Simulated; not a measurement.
Crystal: ThIr5.

```
CELL_PARAMETERS angstrom
5.31500 0.00000 0.00000
-2.65750 4.60293 0.00000
0.00000 0.00000 4.28800
ATOMIC_POSITIONS crystal
Th 0.00000 0.00000 0.00000
Ir 0.00000 0.50000 0.50000
Ir 0.50000 0.50000 0.50000
Ir 0.50000 0.00000 0.50000
Ir 0.66667 0.33333 0.00000
Ir 0.33333 0.66667 0.00000
```

Base run:

* Program: an electronic-structure code
* Functional: PBE
* Potentials or basis: built-in PAW
* Cutoff: 420 eV (not typed: the program's choice for these potentials)
* k mesh: 6 × 6 × 6
* Occupations: fermi-dirac, width 0.05 eV
* Spin: no spin polarisation

Its results: band gap on the k mesh none (metal or under the smearing width); pressure 6.5 GPa.

Q: The run is repeated on the same cell with these changes: functional from PBE to LDA; occupations from fermi-dirac, width 0.05 eV to gaussian, width 0.01 eV. What comes out?

A: Band gap on the k mesh none (metal or under the smearing width); pressure -6.5 GPa.

Caveats: spin-orbit coupling is left out, which moves the levels of the heavy elements; the PAW data sets come from PBE, with cores solved anew for the run's functional, which leaves a small shift of forces and pressure (some runs).

Time and hardware: of two timed runs behind this (inputs of 6 atoms), the shorter took 4.9 s of wall time and the longer 6.8 s, on 2 threads of Arm Neoverse V1. Of these: PBE single point, 4.9 s. The hosts were shared, so the times are rough. The program was a development build.
